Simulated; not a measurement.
Input file:

```yaml
crystal:
  lattice:
    - [0.0, 2.4787833355, 2.4787833355]
    - [2.4787833355, 0.0, 2.4787833355]
    - [2.4787833355, 2.4787833355, 0.0]
  atoms:
    - { symbol: Zr, position: [0.0, 0.0, 0.0] }
    - { symbol: B, position: [0.5, 0.5, 0.5] }
basis:
  ecutwfc: 420
kpoints:
  mp_grid: { grid: [14, 14, 14] }
hamiltonian:
  xc: pbesol
scf:
  occupations: { method: gaussian, width: 0.1 }
output:
  forces: true
  stress: true
  eigenvalues: true
  write_density: true
  write_potential: true
  elf: true
  volumetric_format: npy
```

Launched with
```bash
dft run input.yaml --threads 1 --pin off --max-ram 2560MiB --backend cpu --events-out ev --progress --plain --runs-dir out
```

The calculation used DFT PBEsol, scalar-relativistic, plane waves, PAW.

Part of what the program printed, abridged:

```
Pseudopotentials: kind: paw
Pseudopotential: Zr, paw, valence charge 12, recommended cutoff 420 eV (normal)
Pseudopotential: B, paw, valence charge 3, recommended cutoff 420 eV (normal)
Functional definition: PBEsol
Crystal: 2 atoms, lattice volume = 30.461 Å³
Basis set: ecut = 420 eV, 609 PW (Γ), exchange–correlation on 48×48×48 points (8 copies of the dense FFT grid, shifted against one another)
Bands: 12, of which v1, the nominal top of the filled ones, is band 8 counted from 1 (7 counted from 0)
Symmetry: 48 space group operations
Space group: Fm-3m (ITA 225), of the structure as read, at distance tolerance 3.1e-5 Å
k-points: 104 of 2744
Initial density: superposition of atomic densities (neutral atoms: chi_scale 0, normalization atom), corrected by the library's trained network
Initial wavefunctions: pseudopotential atomic-orbital guess
Functional: x = pbesol(κ = 0.804, μ = 0.12345679), c = pbesol(β = 0.046)
SCF iter   1: F=—  HF=-4282.062125 eV  |F-HF|=—  |Δ(HF+E_count)|=         —  Δρ=4.35e-3  dr2=6.99e-3  ethr=1.77e-3  ⟨swp⟩=4.9  Hψ=6234  notcnv=0
SCF iter   2: F=—  HF=-4282.060271 eV  |F-HF|=—  |Δ(HF+E_count)|=   1.85e-3  Δρ=2.58e-3  dr2=2.55e-3  ethr=4.66e-5  ⟨swp⟩=1.0  Hψ=2090  notcnv=0
SCF iter   3: F=—  HF=-4282.059427 eV  |F-HF|=—  |Δ(HF+E_count)|=   8.45e-4  Δρ=2.75e-4  dr2=1.85e-5  ethr=1.70e-5  ⟨swp⟩=2.0  Hψ=1548  notcnv=0
SCF iter   4: F=—  HF=-4282.059422 eV  |F-HF|=—  |Δ(HF+E_count)|=   4.46e-6  Δρ=5.09e-5  dr2=4.04e-7  ethr=1.23e-7  ⟨swp⟩=2.1  Hψ=1935  notcnv=0
SCF iter   5: F=-4282.059423 eV  HF=-4282.059423 eV  |F-HF|=1.98e-8  |Δ(HF+E_count)|=   2.34e-7  Δρ=1.17e-5  dr2=3.03e-8  ethr=2.70e-9  ⟨swp⟩=2.2  Hψ=1946  notcnv=0
SCF iter   6: F=-4282.059423 eV  HF=-4282.059423 eV  |F-HF|=6.73e-10  |Δ(HF+E_count)|=   1.20e-8  Δρ=2.63e-6  dr2=1.11e-9  ethr=2.02e-10  ⟨swp⟩=5.3  Hψ=6598  notcnv=0
SCF 1 converged in 6 iterations: F = -4282.059423 eV  dr2 = 1.11e-9
SCF converged after 6 iterations
Free energy (F): -4282.059423 eV
Harris-Foulkes:  -4282.059423 eV  (|F-HF|=6.73e-10)
Internal energy: -4282.052513 eV  (E = F + TS)
E sigma→0 (E₀):  -4282.055968 eV
Entropy (-TS):   -0.006910 eV (-3.455 meV/atom)
Fermi energy:    11.613186 eV
--- Per-component energies (eV) ---
  E_band       = -91.310351
  E_kinetic    = 376.466866
  E_local      = -655.114163  (includes V_loc(G=0)·N_el)
  E_nonlocal   = 93.147930
  E_hartree    = 202.533398
  E_xc         = -191.439279
  E_vxc        = -227.128871  (∫ρ·V_xc dr)
  E_paw        = -2975.122156  (= ΣΔE_a)
  E_vpaw       = -83.748365  (= ΣTr[D̂ρ^β])
  E_aug_tail   = 0.000021  (compensation charges beyond the density's cutoff)
  E_ewald      = -1132.705560
  E_core_change = 0.180431  (= ΣΔE_core)
  E_smearing   = -0.006910  (= −TS)
--- Forces (eV/Å), atoms counted from 1 ---
  atom   1  Zr     0.00000000     0.00000000     0.00000000
  atom   2  B      0.00000000     0.00000000     0.00000000
--- Stress (GPa, compression-positive) ---
       -8.793651       0.000000       0.000000
        0.000000      -8.793651       0.000000
        0.000000       0.000000      -8.793651
  P = ⅓ Tr σ = -8.7937 GPa (-87.937 kbar)
--- Band table (eV; the first three rows and the last of 104) ---
  k-point 0: bands = ["-35.9017", "-13.7658", "-13.7658", "-13.7658", "3.6566", "13.2825", "13.2825", "13.2825", "14.6347", "14.6347", "14.9921", "14.9921"]
  k-point 1: bands = ["-35.8992", "-13.7909", "-13.7683", "-13.7683", "3.7667", "12.9213", "13.2125", "13.2125", "13.9336", "13.9336", "15.1429", "15.9820"]
  k-point 2: bands = ["-35.8923", "-13.8606", "-13.7756", "-13.7756", "4.0871", "12.1351", "12.6080", "12.6080", "13.9143", "13.9143", "15.3842", "17.2465"]
  k-point 103: bands = ["-35.8345", "-14.1009", "-14.0416", "-13.9412", "6.2932", "10.5304", "10.5410", "10.8448", "15.4694", "16.2923", "17.1051", "18.0601"]
```

The calculation finished and met its thresholds.

Time: 2.8 s on 1 thread of Arm Neoverse V1 (shared host), peak memory 0.32 GiB.